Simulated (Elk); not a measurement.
## SmP: near-edge spectrum at the P L2,3 edge

```xyz
2
Lattice="0.0000 2.9087 2.9087 2.9087 0.0000 2.9087 2.9087 2.9087 0.0000" Properties=species:S:1:pos:R:3 pbc="T T T"
Sm    2.9087    2.9087    2.9087
P     0.0000    0.0000    0.0000
```

Atoms are numbered in the order listed.

Structure from Materials Project entry mp-710 (possibly hypothetical), not relaxed further.

Semilocal functionals without a Hubbard term describe localised f shells poorly; where the shell is localised, the real material differs.

Runs of this kind can end on a higher state of the open shell or of the magnetic order, so this needn't be the ground state of the method.

Level of theory: DFT, PBE, all-electron APW+lo, Dirac cores, scalar-relativistic bands with second-variational spin-orbit coupling in Elk 11.2.3 with local patches.

Numerical set-up: a Γ-centred 9×9×9 k mesh, Fermi–Dirac smearing of 0.272 eV, R·Kmax = 8 on the mean sphere radius, lmax = 10, spin-polarised from start moments Sm1 up, magnetisation along z, ending with a spin moment of 5.25 μB in the cell; Elk's stock basis has no local orbital for empty d or f shells, so empty levels can lie too high; no run of a second program bears this one out, and levels, gaps and moments can depend on Elk's basis and start; Elk's second-variational spin–orbit coupling lacks p1/2 local orbitals, so p splittings of heavy atoms come out low, by 10 to 20 %.

The P 2p shell is put among the bands by a local orbital, and Im ε is summed over dipole transitions between independent particles: no core hole and no many-body shifts, Lorentzian width 0.27 eV, then smoothed by a Gaussian of σ = 0.45 eV. The mean is that of the xx, yy and zz components. Energies count from the threshold (the core level to the lowest empty state), 117 eV on the Kohn–Sham scale; measured edges lie higher. Transitions from the deeper spin–orbit partner start 0.9 eV higher, and overlap the range shown. Heights depend on the basis, and the smearing of the occupations adds weight just under the threshold. Peak positions grow less certain, by 1 to 2 eV, past some 12 eV over an onset, and fine ripples come from the finite k mesh.

(1) Where do the distinct peaks (prominence of 5 units or more within the range shown) of the orientation-averaged spectrum lie (height, with the largest as 100)?

(2) Tabulate the spectrum, scaled to 100 at the maximum of the mean.

## Answers

(1) 6.9 eV (100), 11.2 eV (66), 14.7 eV (95).

(2) 
```tsv
E − threshold (eV)	mean
-1.5	5
-0.9	6
-0.3	7
0.3	8
0.9	10
1.5	14
2.1	20
2.7	28
3.2	35
3.8	43
4.4	54
5.0	66
5.6	79
6.2	92
6.8	100
7.3	95
7.9	82
8.5	67
9.1	57
9.7	55
10.3	59
10.9	64
11.4	65
12.0	62
12.6	60
13.2	67
13.8	80
14.4	92
15.0	95
15.5	83
16.1	70
16.7	66
17.3	69
17.9	73
```

Time and hardware: the Elk run behind this (2 atoms in its input) took 12 min (wall time) on one thread (processor not recorded).
